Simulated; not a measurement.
Point defect: H interstitial in H

Theory: DFT PBE, scalar-relativistic, plane waves, PAW. (420 eV cutoff, 2×2×2 k-mesh, shifted by half a step, Gaussian smearing of 0.01 eV, collinear spin in charge 0 alone)

Host crystal, relaxed:

```yaml
crystal:
  lattice:
    - [-1.85487, 1.85487, 2.28556]
    - [1.85487, -1.85487, 2.28556]
    - [1.85487, 1.85487, -2.28556]
  atoms:
    - { symbol: H, position: [0.91789, 0.91789, 0.00000] }
    - { symbol: H, position: [0.08211, 0.08211, 0.00000] }
```

Supercell of 32 atoms, rows in host cell vectors: -1 -3 -2; -1 1 2; -1 1 -2. Atoms relax at the host's cell, keeping the symmetry that the supercell leaves at the site. The cell is small, so energies carry finite-size errors of tenths of an eV. The host's Kohn–Sham gap is 9.27 eV.

Defect: H interstitial, charge 0.

Command:

```bash
dft run input.yaml --threads 4 --pin off --max-ram 6144MiB --backend cpu --events-out ev --progress --plain --runs-dir out
```

The input:

```yaml
crystal:
  lattice:
    - [-7.4194710012, 0.0, -4.5711276508]
    - [7.4194710012, 0.0, -4.5711276508]
    - [0.0, -7.4194710012, 4.5711276508]
  atoms:
    - { symbol: H, position: [0.2910544648, 0.0410544648, 0.75] }
    - { symbol: H, position: [0.2910544648, 0.2910544648, 0.5] }
    - { symbol: H, position: [0.0410544648, 0.2910544648, 0.75] }
    - { symbol: H, position: [0.2910544648, 0.5410544648, 0.25] }
    - { symbol: H, position: [0.2910544648, 0.7910544648, 0.0] }
    - { symbol: H, position: [0.0410544648, 0.5410544648, 0.5] }
    - { symbol: H, position: [0.0410544648, 0.7910544648, 0.25] }
    - { symbol: H, position: [0.0410544648, 0.0410544648, 0.0], spin: 0.111 }
    - { symbol: H, position: [0.7910544648, 0.5410544648, 0.75] }
    - { symbol: H, position: [0.7910544648, 0.7910544648, 0.5] }
    - { symbol: H, position: [0.7910544648, 0.0410544648, 0.25], spin: 0.111 }
    - { symbol: H, position: [0.7910544648, 0.2910544648, 0.0], spin: 0.111 }
    - { symbol: H, position: [0.5410544648, 0.7910544648, 0.75], spin: 0.111 }
    - { symbol: H, position: [0.5410544648, 0.0410544648, 0.5] }
    - { symbol: H, position: [0.5410544648, 0.2910544648, 0.25] }
    - { symbol: H, position: [0.5410544648, 0.5410544648, 0.0] }
    - { symbol: H, position: [0.7089455352, 0.4589455352, 0.75] }
    - { symbol: H, position: [0.7089455352, 0.7089455352, 0.5] }
    - { symbol: H, position: [0.4589455352, 0.7089455352, 0.75], spin: 0.111 }
    - { symbol: H, position: [0.7089455352, 0.9589455352, 0.25], spin: 0.111 }
    - { symbol: H, position: [0.7089455352, 0.2089455352, 0.0], spin: 0.111 }
    - { symbol: H, position: [0.4589455352, 0.9589455352, 0.5] }
    - { symbol: H, position: [0.4589455352, 0.2089455352, 0.25] }
    - { symbol: H, position: [0.4589455352, 0.4589455352, 0.0] }
    - { symbol: H, position: [0.2089455352, 0.9589455352, 0.75] }
    - { symbol: H, position: [0.2089455352, 0.2089455352, 0.5] }
    - { symbol: H, position: [0.2089455352, 0.4589455352, 0.25] }
    - { symbol: H, position: [0.2089455352, 0.7089455352, 0.0] }
    - { symbol: H, position: [0.9589455352, 0.2089455352, 0.75] }
    - { symbol: H, position: [0.9589455352, 0.4589455352, 0.5] }
    - { symbol: H, position: [0.9589455352, 0.7089455352, 0.25] }
    - { symbol: H, position: [0.9589455352, 0.9589455352, 0.0], spin: 0.111 }
    - { symbol: H, position: [0.75, 0.0, 0.0], spin: 0.111 }
  host:
    lattice:
      - [-1.8548677503, 1.8548677503, 2.2855638254]
      - [1.8548677503, -1.8548677503, 2.2855638254]
      - [1.8548677503, 1.8548677503, -2.2855638254]
    atoms:
      - { symbol: H, position: [0.9178910704, 0.9178910704, 0.0] }
      - { symbol: H, position: [0.0821089296, 0.0821089296, 0.0] }
basis:
  ecutwfc: 420
  xc_grid: 2
kpoints:
  mp_grid: { grid: [2, 2, 2], shift: [0.5, 0.5, 0.5] }
hamiltonian:
  xc: pbe
scf:
  occupations: { method: gaussian, width: 0.01 }
output:
  forces: true
  stress: false
  eigenvalues: true
  populations: true
  charged_corrections:
    defect_position: [0.75, 0.0, 0.0]
    epsilon: [[1.3406, 0.0, 0.0], [0.0, 1.3406, 0.0], [0.0, 0.0, 1.4794]]
  write_density: true
  write_potential: true
  elf: true
  volumetric_format: npy
magnetization:
  spin_polarized: true
relax:
  adjacent_minimum: "off"
  f_tol: 0.025
  max_steps: 45
```

From the output:

```
Warning: RAYON_NUM_THREADS=4 ignored (pool sized by the plan → 4); use --threads N
Crystal: 33 atoms, lattice volume = 503.268 Å³
Basis set: ecut = 420 eV, 9839 PW (Γ), exchange–correlation on 120×120×120 points (8 copies of the dense FFT grid, shifted against one another)
Bands: 50, of which v1, the nominal top of the filled ones, is band 17 counted from 1 (16 counted from 0)
Symmetry: 8 space group operations
Space group: I-42m (ITA 121), of the structure as read, at distance tolerance 8.0e-5 Å
k-points: 3 of 8 (time reversal used)
relax step   1: F+E_penalty+E_count = -521.55152550 eV  Δ(F+E_penalty+E_count) = +0.000e0 eV  max|allowed force component| = 1.128e-1 eV/Å  Δτ_max = 0.0000 Å
relax step   2: F+E_penalty+E_count = -521.65101469 eV  Δ(F+E_penalty+E_count) = -9.949e-2 eV  max|allowed force component| = 1.359e-1 eV/Å  Δτ_max = 0.1929 Å
relax step   3: F+E_penalty+E_count = -521.70853278 eV  Δ(F+E_penalty+E_count) = -5.752e-2 eV  max|allowed force component| = 1.684e-1 eV/Å  Δτ_max = 0.2000 Å
relax step   4: F+E_penalty+E_count = -521.73087921 eV  Δ(F+E_penalty+E_count) = -2.235e-2 eV  max|allowed force component| = 2.547e-1 eV/Å  Δτ_max = 0.1913 Å
relax step   5: F+E_penalty+E_count = -521.74104454 eV  Δ(F+E_penalty+E_count) = -1.017e-2 eV  max|allowed force component| = 1.833e-2 eV/Å  Δτ_max = 0.0991 Å
relax step   6: F+E_penalty+E_count = -521.74104525 eV  Δ(F+E_penalty+E_count) = -7.099e-7 eV  max|allowed force component| = 1.800e-2 eV/Å  Δτ_max = 0.0000 Å
relax step   7: F+E_penalty+E_count = -521.74246311 eV  Δ(F+E_penalty+E_count) = -1.418e-3 eV  max|allowed force component| = 8.771e-3 eV/Å  Δτ_max = 0.0450 Å
relax step   8: F+E_penalty+E_count = -521.74311998 eV  Δ(F+E_penalty+E_count) = -6.569e-4 eV  max|allowed force component| = 1.672e-2 eV/Å  Δτ_max = 0.0421 Å
relax step   9: F+E_penalty+E_count = -521.74319943 eV  Δ(F+E_penalty+E_count) = -7.946e-5 eV  max|allowed force component| = 7.492e-2 eV/Å  Δτ_max = 0.0931 Å
relax step  10: F+E_penalty+E_count = -521.74442499 eV  Δ(F+E_penalty+E_count) = -1.226e-3 eV  max|allowed force component| = 2.426e-2 eV/Å  Δτ_max = 0.0231 Å
relax step  11: F+E_penalty+E_count = -521.74442501 eV  Δ(F+E_penalty+E_count) = -2.047e-8 eV  max|allowed force component| = 2.421e-2 eV/Å  Δτ_max = 0.0000 Å
SCF converged after 3 iterations
Free energy (F): -521.744425 eV
E sigma→0 (E₀):  -521.744425 eV
Fermi energy:    -3.519283 eV
```

The relaxation gained 0.19 eV in 11 steps. It took 42 s on 4 threads of Arm Neoverse V2, with other jobs on the host, peak memory 0.83 GiB.